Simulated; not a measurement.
MgTe, space group Fm-3m: an equation of state with a fit, run with the Python package of the program (0.2.0).

Script `mgte.py`:
```python
import dft as az
from ase.eos import EquationOfState
from ase.units import GPa
import numpy as np

VECTORS = np.array([
    [0.0, 2.972395, 2.972395],
    [2.972395, 0.0, 2.972395],
    [2.972395, 2.972395, 0.0],
])
SITES = [
    ('Mg', (0.0, 0.0, 0.0)),
    ('Te', (0.5, 0.5, 0.5)),
]


def build(cell):
    crystal = az.Crystal(lattice=az.Lattice.of(cell))
    for symbol, position in SITES:
        crystal = crystal.atom(symbol, position)
    return crystal

volumes, energies = [], []
for scale in np.linspace(0.9, 1.1, 9):
    cell = VECTORS * scale ** (1 / 3)
    job = (
        build(cell).calculation()
        .basis(41 * az.Ry)
        .occupations('Fixed')
        .pseudopotentials('paw')
        .functional('pbesol')
        .kpoints(6, 6, 6)
    )
    data = job.run().report
    volumes.append(abs(np.linalg.det(cell)) / len(SITES))
    energies.append(data['free_energy_ev'] / len(SITES))
    print(f'V = {volumes[-1]:8.4f} A^3/atom  F = {energies[-1]:.5f} eV/atom')

eos = EquationOfState(volumes, energies, eos='murnaghan')
v0, e0, bulk = eos.fit()
print(f'V0 = {v0:.4f} A^3/atom, E0 = {e0:.5f} eV/atom, B = {bulk / GPa:.1f} GPa')
```

From its runs, with one value withheld:

| V (Å³/atom) | F less the lowest row shown (meV/atom) |
| --- | --- |
| 23.635 | 31.85 |
| 24.292 | 14.48 |
| 24.948 | 4.16 |
| 25.605 | 0.00 |
| 26.262 | ? |
| 26.918 | 7.19 |
| 27.575 | 17.28 |
| 28.231 | 31.00 |
| 28.888 | 47.89 |

What is the missing energy at 26.262 Å³ an atom?

A third-order Birch-Murnaghan fit, E = E0 + (9 V0 B0 / 16) [(t - 1)³ B' + (t - 1)² (6 - 4t)] with t = (V0/V)^(2/3), through the 8 rows shown gives V0 = 25.772 Å³, B0 = 49.9 GPa, B' = 4.22 and E0 = -0.17 meV. At V = 26.262 Å³, t = 0.98752, and the fit interpolates to 1.23 meV. The run gave 1.23 meV, a miss of 0.00 meV.

Reading the output:
- This cell is a computed structure, which may not be the phase found in nature.
- Hardware and time: 9.5 s on 1 thread of Intel(R) Xeon(R) Processor @ 2.30GHz, with other jobs on the host, peak memory 0.5 GiB.
